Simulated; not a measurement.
# Varying the input for LiCu$_{2}$P$_{2}$

The reference input for the program (plane-wave DFT with PAW):

```yaml
crystal:
  lattice:
    - [-1.9435, 1.9435, 4.775]
    - [1.9435, -1.9435, 4.775]
    - [1.9435, 1.9435, -4.775]
  atoms:
    - { symbol: Li, position: [0.0, 0.0, 0.0] }
    - { symbol: Cu, position: [0.75, 0.25, 0.5] }
    - { symbol: Cu, position: [0.25, 0.75, 0.5] }
    - { symbol: P, position: [0.388, 0.388, 0.0] }
    - { symbol: P, position: [0.612, 0.612, 0.0] }
basis:
  ecutwfc: 420
kpoints:
  mp_grid: { grid: [6, 6, 6] }
hamiltonian:
  xc: pbe
scf:
  occupations: { method: gaussian, width: 0.1 }
output:
  forces: true
  stress: true
  eigenvalues: true
```

Command:

```bash
dft run input.yaml --threads 1 --pin off --max-ram 1331MiB --backend cpu --events-out ev --progress --plain --runs-dir out
```

The run converges in 7 SCF iterations on 30 irreducible k-points: pressure 0.11 GPa, largest force 0.320 eV/Å, no gap.

The inputs are trials, many of them unsound on purpose. Their numbers show the effect of the settings and aren't properties of the material. Each trial's input is given as a difference from the reference's; energies are extrapolated to zero smearing where there is one, and pressure is positive in compression. Charged cells sit in a uniform background, and their pressures hang on that convention.

Trial 1:

```diff
 basis:
-  ecutwfc: 420
+  ecutwfc: 160
 kpoints:
-  mp_grid: { grid: [6, 6, 6] }
+  mp_grid: { grid: [2, 6, 2] }
 scf:
+  convergence: { dr2_threshold: "1e-10 eV" }
```

The run converges in 11 SCF iterations on 12 irreducible k-points: energy 25.76 eV per atom above the reference, pressure 16.67 GPa (unreliable at so low a cutoff), largest force 1.807 eV/Å (unreliable too), no gap. It warns that the cutoff lies under the recommended one, 420 eV for these potentials; that the mesh lowers the symmetry.

Trial 2:

```diff
 kpoints:
-  mp_grid: { grid: [6, 6, 6] }
+  mp_grid: { kspacing: 0.8 }
 scf:
+  eigensolver: { mixed_precision: false }
+  max_iter: 80
+  convergence: { dr2_threshold: "1e-5 eV" }
+relax:
+  adjacent_minimum: "off"
+  f_tol: 0.09
+  max_steps: 10
```

The relaxation ends after 1 step and 6 SCF iterations, 0.00 meV per atom in free energy under its start, at 14.43 Å³/atom: energy 8.46 meV per atom below the reference, pressure 0.45 GPa, largest force 0.065 eV/Å, no gap. It warns that the SCF threshold is loose for the forces; that the SCF threshold is loose for the stress.

Trial 3:

```diff
+total_charge: 0.25
 kpoints:
-  mp_grid: { grid: [6, 6, 6] }
+  mp_grid: { grid: [6, 7, 3] }
```

The run converges in 10 SCF iterations on 64 irreducible k-points: pressure 1.05 GPa (with the neutralising background of the charged cell), largest force 0.158 eV/Å, no gap. It warns that the mesh lowers the symmetry.

Trial 4:

```diff
 basis:
-  ecutwfc: 420
+  ecutwfc: "15 Ha"
 kpoints:
-  mp_grid: { grid: [6, 6, 6] }
+  mp_grid: { grid: [4, 4, 4] }
 scf:
+  algorithm: direct_min
+  max_iter: 78
 output:
-  eigenvalues: true
+  eigenvalues: false
+accuracy: medium
```

The run converges in 4 SCF iterations on 13 irreducible k-points: energy 4.52 meV per atom above the reference, pressure 0.62 GPa, largest force 0.256 eV/Å. It warns that the cutoff lies under the recommended one, 420 eV for these potentials.

Trial 5:

```diff
 hamiltonian:
+  dispersion: d3bj
 output:
+  populations: true
```

The run converges in 7 SCF iterations on 30 irreducible k-points: pressure -4.72 GPa, largest force 0.316 eV/Å, no gap.

Trial 6:

```diff
 basis:
-  ecutwfc: 420
+  ecutwfc: 580
 kpoints:
-  mp_grid: { grid: [6, 6, 6] }
+  mp_grid: { grid: [2, 2, 2] }
 hamiltonian:
-  xc: pbe
+  xc: pbesol
 scf:
-  occupations: { method: gaussian, width: 0.1 }
+  occupations: { method: methfessel_paxton, width: "0.02 Ry" }
```

The run converges in 8 SCF iterations on 4 irreducible k-points: pressure -2.68 GPa, largest force 0.597 eV/Å, no gap.

Trial 7:

```diff
 kpoints:
-  mp_grid: { grid: [6, 6, 6] }
+  mp_grid: { grid: [3, 1, 1] }
 scf:
-  occupations: { method: gaussian, width: 0.1 }
+  occupations: { method: methfessel_paxton, width: 0.039 }
+  max_iter: 30
+  convergence: { dr2_threshold: "1e-4 eV" }
```

The run converges in 6 SCF iterations on 2 irreducible k-points: energy 579 meV per atom above the reference, pressure 5.05 GPa, largest force 2.003 eV/Å, no gap. It warns that the SCF threshold is loose for the forces; that not every printed level is settled; that the SCF threshold is loose for the stress; that the mesh lowers the symmetry.

Trial 8 (volume scaled):

```diff
 crystal:
   lattice:
-    - [-1.9435, 1.9435, 4.775]
-    - [1.9435, -1.9435, 4.775]
-    - [1.9435, 1.9435, -4.775]
+    - [-1.9499568581, 1.9499568581, 4.7908639039]
+    - [1.9499568581, -1.9499568581, 4.7908639039]
+    - [1.9499568581, 1.9499568581, -4.7908639039]
 scf:
+  n_extra_bands: 8
```

The run converges in 7 SCF iterations on 30 irreducible k-points: energy 0.31 meV per atom above the reference, pressure -0.82 GPa, largest force 0.323 eV/Å, no gap.

Wall time of the runs with 5 atoms in the input: PBE relaxation, 3.4 s; PBEsol single point, 3.5 s; PBE single point (6 runs), 2.3 to 20 s each; PBE+D3(BJ) single point, 9.2 s. They ran on one thread (processor not recorded). This isn't a like-for-like benchmark. The program was a development build.
